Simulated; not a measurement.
The system is Hf.

```
Hf
1.0
     0.00000    2.22000    2.22000
     2.22000    0.00000    2.22000
     2.22000    2.22000    0.00000
Hf
1
Cartesian
  0.0000 0.0000 0.0000
```

This isn't the form of Hf at room conditions, which is hcp.

Base run:

```yaml
Program: an electronic-structure code
Functional: PBEsol
Potentials_or_basis: all-electron LAPW, inner shells corrected to Dirac's equation
Cutoff: 211 eV
Density_cutoff: 845 eV
Basis_error_allowed: 0.001 eV/atom
k_mesh: 10 × 10 × 10
Occupations: fermi-dirac, width 0.05 eV
Spin: no spin polarisation
```

Its results: pressure -1.6 GPa.

After a change of settings the same cell gave: pressure 2.1 GPa. Which change was it?
A. potentials or basis from all-electron LAPW, inner shells corrected to Dirac's equation to all-electron LAPW, scalar-relativistic; occupations from fermi-dirac, width 0.05 eV to gaussian, width 0.02 eV
B. functional from PBEsol to LDA; potentials or basis from all-electron LAPW, inner shells corrected to Dirac's equation to all-electron LAPW, scalar-relativistic
C. potentials or basis from all-electron LAPW, inner shells corrected to Dirac's equation to all-electron PAW datasets made for the crystal
D. potentials or basis from all-electron LAPW, inner shells corrected to Dirac's equation to all-electron LAPW, non-relativistic

D.

Caveats: relativity is left out, which matters for the heavier elements (some runs).

Not every run made on this cell is shown here.

Run times: 8 timed runs behind this took 4.5 to 20 s of wall time each (median 8.5 s), on one thread of various AMD EPYC, Arm Neoverse and Intel Xeon processors. For example: PBEsol single point, 5.4 s; LDA band structure, 7.6 s; PBEsol band structure (5 runs), 4.5 to 20 s each. This isn't a like-for-like benchmark. The hosts were shared, and the program was a development build.
